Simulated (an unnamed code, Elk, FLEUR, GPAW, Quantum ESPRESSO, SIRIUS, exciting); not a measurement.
## Cost and result for the band gap of BAs

It takes space group F-43m (No. 216, cubic). The conventional cell has a = 4.777 Å, b = 4.777 Å, c = 4.777 Å, α = 90.00°, β = 90.00°, γ = 90.00°. As (site symmetry -43m) has 4 B at 2.07 Å as nearest neighbours. Around B (site symmetry -43m) lie 4 As at 2.07 Å.

```csv
rung,level,program and potentials,cutoff (eV),k mesh,task,core time,chip,band gap (eV),miss (eV),notes
LDA,LDA,"unnamed code, all-electron LAPW, scalar-relativistic",-,10 × 10 × 10,band structure,8.8 s,Intel Xeon Platinum 8488C Sapphire Rapids,1.13,-0.89,-
GGA,PBEsol,"unnamed code, all-electron LAPW, scalar-relativistic",-,10 × 10 × 10,single point,11 s,Arm Neoverse V1,1.09,-0.93,-
GGA,PBE,"Quantum ESPRESSO, SG15 PBE 1.2",952,6 × 6 × 6,single point,-,Intel Xeon Skylake/Cascade Lake,1.29,-0.73,4 valence electrons an atom on average
GGA,PBEsol,"GPAW, PAW data sets generated for this functional",800,10 × 10 × 10,single point,-,Arm Neoverse V1,1.08,-0.94,4 valence electrons an atom on average
LDA,LDA,"SIRIUS, PseudoDojo 0.4.1 PBE standard (scalar relativistic)",1152,10 × 10 × 10,single point,-,Intel Xeon 6975P-C Granite Rapids,(a),?,potentials made for PBE; 9 valence electrons an atom on average
GGA,PBEsol,"SIRIUS, PseudoDojo 0.4.1 PBEsol standard (scalar relativistic)",1152,10 × 10 × 10,single point,-,Arm Neoverse V1,(b),?,9 valence electrons an atom on average
GGA,PBEsol,"FLEUR, all-electron, FLAPW",-,10 × 10 × 10,single point,-,Arm Neoverse V2,1.09,-0.93,-
GGA,PBEsol,"Elk, all-electron APW+lo",-,10 × 10 × 10,band structure,-,Arm Neoverse V2,1.09,-0.93,-
LDA,LDA,"exciting, all-electron LAPW+lo, shipped species files, valence relativity iora*",-,10 × 10 × 10,single point,-,Intel Xeon 6975P-C Granite Rapids,1.13,-0.89,-
LDA,LDA,"FLEUR, all-electron, FLAPW",-,10 × 10 × 10,band structure,-,Intel Xeon Skylake/Cascade Lake,1.13,-0.89,-
model potential,TB-mBJ,"Elk, all-electron APW+lo",-,10 × 10 × 10,band structure,-,Arm Neoverse V2,1.75,-0.27,-
```

Times are single runs on shared hosts and different chips, so they are rough; meshes, cutoffs and the tasks' sizes weigh on the time. All rows: no spin polarisation. Gaps are the least found on the k mesh or the band path, and a mesh can miss the band edges. The cell comes from a database and isn't always the measured one. Meshes differ between rows, which moves values too. All levels ran on this one cell, unrelaxed unless noted. Meshes are those of the run's cell of 2 atoms unless a note names another. Misses use the values as printed. Runs on faulty files, with rough fits or with known faults for this quantity aren't shown. No row holds spin-orbit coupling.

Measured: 2.02 eV at 300 K (arxiv:1911.04914). The runs are for a static lattice.

**Question.** Estimate the values left out from the other rows.

**Answer.** (a) 1.12 eV, miss -0.90; (b) 1.10 eV, miss -0.92.

Quantum ESPRESSO was version 7.5.
